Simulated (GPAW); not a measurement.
# TiC (Fm-3m) in GPAW: a series of runs, part 2 of 2

GPAW 26.7.0.

**3. Equation of state, RPBE+D3**

Input file run.py:

```python
from ase.calculators.mixing import SumCalculator
from ase.eos import EquationOfState
from ase.io import Trajectory, read
from ase.units import GPa
from dftd3.ase import DFTD3
from gpaw import GPAW, PW

atoms = read('TiC.xyz')

traj = Trajectory('eos.traj', 'w')
volumes, energies = [], []
for x in [0.94, 0.96, 0.98, 1.0, 1.02, 1.04, 1.06]:
    a = atoms.copy()
    a.set_cell(atoms.cell * x**(1 / 3), scale_atoms=True)
    calc = GPAW(mode=PW(800),
                xc='RPBE',
                kpts={'size': (9, 9, 9), 'gamma': True},
                occupations={'name': 'fermi-dirac', 'width': 0.05},
                nbands=18,
                convergence={'density': 1e-05, 'energy': 1e-05},
                maxiter=150,
                txt=f'eos-{x:.2f}.txt')
    a.calc = SumCalculator([calc, DFTD3(method='rpbe', damping='d3zero')])
    energies.append(a.get_potential_energy())
    volumes.append(a.get_volume())
    p = -a.get_stress()[:3].mean() / GPa
    calc.write(f'eos-{x:.2f}.gpw')
    traj.write(a)
    print(f'{x:.2f} {volumes[-1]:10.4f} A^3 {energies[-1]:14.6f} eV {p:9.3f} GPa', flush=True)

v0, e0, B = EquationOfState(volumes, energies, eos='birchmurnaghan').fit()
print(f'V0 = {v0:.4f} A^3, E0 = {e0:.6f} eV, B0 = {B / GPa:.2f} GPa')
```

Input file TiC.xyz:

```xyz
2
Lattice="0.0000000000 2.1657188437 2.1657188437 2.1657188437 0.0000000000 2.1657188437 2.1657188437 2.1657188437 0.0000000000" Properties=species:S:1:pos:R:3 pbc="T T T"
Ti     0.0000000000      0.0000000000      0.0000000000
C      2.1657188437      2.1657188437      2.1657188437
```

Potentials or basis: the program's PAW data sets (release 1.2.1) made for this functional, pw.

On the command line:

```bash
> OMP_NUM_THREADS=1 python run.py
```

The log of the run:

```text
__  _  _
 | _ |_)|_||  |
 |__||  | ||/\| - 26.7.0

Input parameters:
  mode=PW(ecut=800.0),
  convergence={'density': 1e-05, 'energy': 1e-05},
  kpts=MonkhorstPack(size=(9, 9, 9), gamma=True),
  maxiter=150,
  nbands=18,
  occupations=Occupations(name='fermi-dirac', width=0.05),
  xc=XC(name='RPBE')

Diagonalizing LCAO Hamiltonian
Converting LCAO to pw mode

              C

       Ti

Atoms  # Å, Bohr magnetons
|   | symbol |        x |        y |        z |    initial magnetic moments |
|---|--------|----------|----------|----------|-----------------------------|
| 0 |     Ti | 0.000000 | 0.000000 | 0.000000 | ( 0.0000,  0.0000,  0.0000) |
| 1 |      C | 2.121508 | 2.121508 | 2.121508 | ( 0.0000,  0.0000,  0.0000) |

Unit cell  # Å
| periodic |        x |        y |        z |  lengths |    angles |
|----------|----------|----------|----------|----------|-----------|
|      yes | 0.000000 | 2.121508 | 2.121508 | 3.000266 | 60.000000 |
|      yes | 2.121508 | 0.000000 | 2.121508 | 3.000266 | 60.000000 |
|      yes | 2.121508 | 2.121508 | 0.000000 | 3.000266 | 60.000000 |

Number of symmetries: 48
Symmetry operations  # r_c * U_cc + t_c -> r_c
|    | kind |            matrix            |
|----|------|------------------------------|
|  0 |  σ   |  1, 0, 0,  1, 0,-1,  1,-1, 0 |
|  1 |  C2  |  1, 0, 0,  1,-1, 0,  1, 0,-1 |
|  2 |  E   |  1, 0, 0,  0, 1, 0,  0, 0, 1 |
|  3 |  σ   |  1, 0, 0,  0, 0, 1,  0, 1, 0 |
|  4 |  C4  |  1, 0,-1,  1, 0, 0,  1,-1, 0 |
|  5 |  S6  |  1, 0,-1,  1,-1, 0,  1, 0, 0 |
|  6 |  σ   |  1, 0,-1,  0, 1,-1,  0, 0,-1 |
|  7 |  C3  |  1, 0,-1,  0, 0,-1,  0, 1,-1 |
|  8 |  S6  |  1,-1, 0,  1, 0, 0,  1, 0,-1 |
|  9 |  C4  |  1,-1, 0,  1, 0,-1,  1, 0, 0 |
| 10 |  C3  |  1,-1, 0,  0,-1, 1,  0,-1, 0 |
| 11 |  σ   |  1,-1, 0,  0,-1, 0,  0,-1, 1 |
| 12 |  σ   |  0, 1, 0,  1, 0, 0,  0, 0, 1 |
| 13 |  C4  |  0, 1, 0,  0, 1,-1, -1, 1, 0 |
| 14 |  C3  |  0, 1, 0,  0, 0, 1,  1, 0, 0 |
| 15 |  S6  |  0, 1, 0, -1, 1, 0,  0, 1,-1 |
| 16 |  C2  |  0, 1,-1,  1, 0,-1,  0, 0,-1 |
| 17 |  σ   |  0, 1,-1,  0, 1, 0, -1, 1, 0 |
| 18 |  S4  |  0, 1,-1,  0, 0,-1,  1, 0,-1 |
| 19 |  C4  |  0, 1,-1, -1, 1, 0,  0, 1, 0 |
| 20 |  C3  |  0, 0, 1,  1, 0, 0,  0, 1, 0 |
| 21 |  σ   |  0, 0, 1,  0, 1, 0,  1, 0, 0 |
| 22 |  S6  |  0, 0, 1,  0,-1, 1, -1, 0, 1 |
| 23 |  C4  |  0, 0, 1, -1, 0, 1,  0,-1, 1 |
| 24 |  S4  |  0, 0,-1,  1, 0,-1,  0, 1,-1 |
| 25 |  C3  |  0, 0,-1,  0, 1,-1,  1, 0,-1 |
| 26 |  C2  |  0, 0,-1,  0,-1, 0, -1, 0, 0 |
| 27 |  S6  |  0, 0,-1, -1, 0, 0,  0,-1, 0 |
| 28 |  S4  |  0,-1, 1,  1,-1, 0,  0,-1, 0 |
| 29 |  C4  |  0,-1, 1,  0, 0, 1, -1, 0, 1 |
| 30 |  C2  |  0,-1, 1,  0,-1, 0,  1,-1, 0 |
| 31 |  σ   |  0,-1, 1, -1, 0, 1,  0, 0, 1 |
| 32 |  C3  |  0,-1, 0,  1,-1, 0,  0,-1, 1 |
| 33 |  S6  |  0,-1, 0,  0, 0,-1, -1, 0, 0 |
| 34 |  S4  |  0,-1, 0,  0,-1, 1,  1,-1, 0 |
| 35 |  C2  |  0,-1, 0, -1, 0, 0,  0, 0,-1 |
| 36 |  C2  | -1, 1, 0,  0, 1, 0,  0, 1,-1 |
| 37 |  S6  | -1, 1, 0,  0, 1,-1,  0, 1, 0 |
| 38 |  S4  | -1, 1, 0, -1, 0, 1, -1, 0, 0 |
| 39 |  C3  | -1, 1, 0, -1, 0, 0, -1, 0, 1 |
| 40 |  S6  | -1, 0, 1,  0, 0, 1,  0,-1, 1 |
| 41 |  C2  | -1, 0, 1,  0,-1, 1,  0, 0, 1 |
| 42 |  C3  | -1, 0, 1, -1, 1, 0, -1, 0, 0 |
| 43 |  S4  | -1, 0, 1, -1, 0, 0, -1, 1, 0 |
| 44 |  C2  | -1, 0, 0,  0, 0,-1,  0,-1, 0 |
| 45 |  i   | -1, 0, 0,  0,-1, 0,  0, 0,-1 |
| 46 |  σ   | -1, 0, 0, -1, 1, 0, -1, 0, 1 |
| 47 |  C2  | -1, 0, 0, -1, 0, 1, -1, 1, 0 |

BZ-sampling:
  Number of BZ points: 729
  Number of IBZ points: 35

  Monkhorst-Pack size: [9, 9, 9]
  Monkhorst-Pack shift: [0, 0, 0]

K-points  # in reciprocal-cell coordinates
|     |                                coordinates |     weight |
|-----|--------------------------------------------|------------|
|   0 | (  0.00000000,   0.00000000,   0.00000000) | 0.00137174 |
|   1 | (  0.11111111,   0.11111111,   0.00000000) | 0.00823045 |
|   2 | (  0.11111111,   0.11111111,   0.11111111) | 0.01097394 |
|   3 | (  0.22222222,   0.11111111,   0.11111111) | 0.01646091 |
|   4 | (  0.22222222,   0.22222222,   0.00000000) | 0.00823045 |
|   5 | (  0.22222222,   0.22222222,   0.11111111) | 0.03292181 |
|   6 | (  0.22222222,   0.22222222,   0.22222222) | 0.01097394 |
|   7 | (  0.33333333,   0.22222222,   0.11111111) | 0.03292181 |
|   8 | (  0.33333333,   0.22222222,   0.22222222) | 0.03292181 |
|   9 | (  0.33333333,   0.33333333,  -0.33333333) | 0.01646091 |
| ... |                                            |            |
|  34 | (  0.44444444,   0.44444444,   0.44444444) | 0.01097394 |

Plane wave coefficients: 1002
Cutoff: 800.0 eV

Spin-components: 1 (collinear spins)
Bands:           18
Projectors:      11
Spin-degeneracy: 2
Datatype:        complex128

Parallelization:
  kpt:    1
  domain: 1
  band:   1

Density:
  Valence electrons: 16.0
  Components: 1
  Grid points: [20 20 20]
  Charge: 0.0  # |e|

Potential:
  Grid points: [20 20 20]

species:
  Ti:
    name:    Titanium
    Z:       22.0
    valence: 12
    core:    10
    charge:  0.0  # [|e|]
    compensation charges:
      type: gauss
      rc: 0.38  # [Å]
      lmax: 2
    cutoffs:
      filter: 2.23  # [Å]
      core: 1.02  # [Å]
    projectors
    | kind |    occ | energy [eV] | rcut [Å] |
    |------|--------|-------------|----------|
    |   3s |  2.000 |     -62.726 |    1.270 |
    |   4s |  2.000 |      -4.420 |    1.270 |
    |   3p |  6.000 |     -38.898 |    1.058 |
    |   4p |  0.000 |      -1.472 |    1.058 |
    |   3d |  2.000 |      -4.207 |    1.058 |
    |    d |        |      23.004 |    1.058 |

    Using partial waves for Ti as LCAO basis

  C:
    name:    Carbon
    Z:       6.0
    valence: 4
    core:    2
    charge:  0.0  # [|e|]
    compensation charges:
      type: gauss
      rc: 0.20  # [Å]
      lmax: 2
    cutoffs:
      filter: 1.14  # [Å]
      core: 1.14  # [Å]
    projectors
    | kind |    occ | energy [eV] | rcut [Å] |
    |------|--------|-------------|----------|
    |   2s |  2.000 |     -13.815 |    0.635 |
    |   2p |  2.000 |      -5.254 |    0.635 |
    |    s |        |      13.396 |    0.635 |
    |    p |        |      21.957 |    0.635 |
    |    d |        |       0.000 |    0.635 |

    Using partial waves for C as LCAO basis

Reference energy: -24258.137891  # eV

eigensolver:
  PPCG
  Converge bands: occupied
  niter=2

density mixing:
  MSR1-Mixer
  Pratt-step length: 0.05
  Maximum mixing coefficient: 0.75
  Old densities: 10
  SVD Regularization: 0.005
  Good broyden scale: 1.0
  Trust region scale: 1.0
  Backstep threshold: 4.0
  History deletion threshold: 6.0
  Fourier metric: weight=20.0, sigma=0.015

occupation numbers:
  Fermi-Dirac:
    width: 0.0500  # eV

poisson solver:
  ecut: 6400.0  # eV

xc functional:
  name: RPBE with 2 nearest neighbor stencil

convergence criteria:
[... 6 lines left out ...]
|iter     | |      energy | eigst |  dens |
|---------|-|-------------|-------|-------|
|iter:   1| |  -18.821370 | -0.34 |       |
|iter:   2| |  -18.000801 | -2.50 | -0.80 |
|iter:   3| |  -16.529990 | -1.30 | -0.88 |
|iter:   4| |  -16.525300 | -2.82 | -1.61 |
|iter:   5| |  -16.539164 | -3.22 | -1.82 |
|iter:   6| |  -16.539138 | -4.01 | -2.45 |
|iter:   7| |  -16.539147c| -6.09 | -3.39 |
|iter:   8| |  -16.539151c| -6.58 | -3.77 |
|iter:   9| |  -16.539151c| -8.18c| -4.54 |
|iter:  10| |  -16.539151c| -8.27c| -5.23c|

Converged in 10 steps
Energy contributions relative to reference atoms: (reference = -24258.137891)

Energy contributions:
  Kinetic:          23.959880
  Coulomb:         -23.573449
  Zero:              0.121457
  External:          0.000000
  Xc:              -17.045823
  Entropy:          -0.002432
  Spinorbit:         0.000000
  ----------------------------
  Free energy:     -16.540367
  Extrapolated:    -16.539151

dipole moment: (-13.532424, -13.532424, -13.532424)  # |e|*Ang

Fermi level: 11.106
Eigenvalues  # (at kpt = [0.000, 0.000, 0.000])
| band index |      eig [eV] | occ [0-2] |
|------------|---------------|-----------|
|          0 |       -45.399 |     2.000 |
|          1 |       -21.340 |     2.000 |
|          2 |       -21.340 |     2.000 |
|          3 |       -21.340 |     2.000 |
|          4 |        -1.616 |     2.000 |
|          5 |        11.854 |     0.000 |
|          6 |        11.854 |     0.000 |
|          7 |        11.854 |     0.000 |
|          8 |        12.867 |     0.000 |
|          9 |        12.867 |     0.000 |
|         10 |        12.867 |     0.000 |
|         11 |        12.978 |     0.000 |
|         12 |        12.978 |     0.000 |
|        ... |               |           |
|         17 |        31.774 |     0.000 |

No gap
No difference between direct/indirect transitions

Stress tensor  # eV/Ang^3
|         x |         y |         z |
|-----------|-----------|-----------|
| -0.149701 |  0.000000 |  0.000000 |
|  0.000000 | -0.149701 | -0.000000 |
|  0.000000 | -0.000000 | -0.149701 |

# Writing to eos-0.94.gpw (mode='')
```

Wall time 78 s (1 thread of Arm Neoverse V2, shared host); peak memory 0.24 GiB.

Results:

```
Equilibrium volume                      : 10.08 Å³/atom
Bulk modulus                            : 250 GPa
Pressure derivative of the bulk modulus : 4.1
```

Energy against volume, from the lowest point:
| volume (Å³/atom) | energy (meV/atom) |
| --- | --- |
| 9.548 | 23.68 |
| 9.752 | 8.45 |
| 9.955 | 0.81 |
| 10.158 | 0.00 |
| 10.361 | 5.28 |
| 10.564 | 16.11 |
| 10.767 | 32.01 |

**4. Equation of state, RPBE+D3(BJ)**

run.py: that of step 3 with these lines changed.

```diff
@@ -2,3 +2,4 @@
 from ase.eos import EquationOfState
-from ase.io import Trajectory, read
+from ase.io import Trajectory
+from ase.spacegroup import crystal
 from ase.units import GPa
@@ -7,3 +8,10 @@
 
-atoms = read('TiC.xyz')
+# Ti 4a
+# C 4b
+atoms = crystal(['Ti', 'C'],
+                basis=[[0.0, 0.0, 0.0],
+                       [0.5, 0.0, 0.0]],
+                spacegroup=225, setting=1,  # Fm-3m
+                cellpar=[4.33143769, 4.33143769, 4.33143769, 90.0, 90.0, 90.0],
+                primitive_cell=True)
 
@@ -22,3 +30,3 @@
                 txt=f'eos-{x:.2f}.txt')
-    a.calc = SumCalculator([calc, DFTD3(method='rpbe', damping='d3zero')])
+    a.calc = SumCalculator([calc, DFTD3(method='rpbe', damping='d3bj')])
     energies.append(a.get_potential_energy())
```

On the command line:

```bash
> OMP_NUM_THREADS=1 python run.py
```

Wall time 78 s (1 thread of Arm Neoverse V2, shared host); peak memory 0.21 GiB.

Results (log left out):

```yaml
Equilibrium_volume: "8.94 Å³/atom (rough: see the caveat)"
Bulk_modulus: 345 GPa (rough)
```

Energy against volume, from the lowest point:
| volume (Å³/atom) | energy (meV/atom) |
| --- | --- |
| 9.548 | 0.00 |
| 9.752 | 28.71 |
| 9.955 | 63.78 |
| 10.158 | 104.51 |
| 10.361 | 150.24 |
| 10.564 | 200.47 |
| 10.767 | 254.78 |

Caveat: the minimum lies near or beyond the end of the volumes run.

**5. Overview**

| level | potentials or basis | V0 of scaled cells (Å³/atom) | B0 (GPa) |
| --- | --- | --- | --- |
| PBE+D4 | GPAW PAW data sets (gpaw-data 1.2.1), pw | 10.02 | 265 |
| RPBE+D3 | the program's PAW data sets (release 1.2.1) made for this functional, pw | 10.08 | 250 |
| RPBE+D3(BJ) | the program's PAW data sets (release 1.2.1) made for this functional, pw | - | - |

Alike in all rows: task equation of state; no spin polarisation; cell as given; k mesh 9 × 9 × 9; cutoff (eV) 800; smearing fermi-dirac 0.05 eV.

Caveats: the minimum lies near or beyond the end of the volumes run (some runs).

Absolute energies hang on the potentials; compare differences alone.
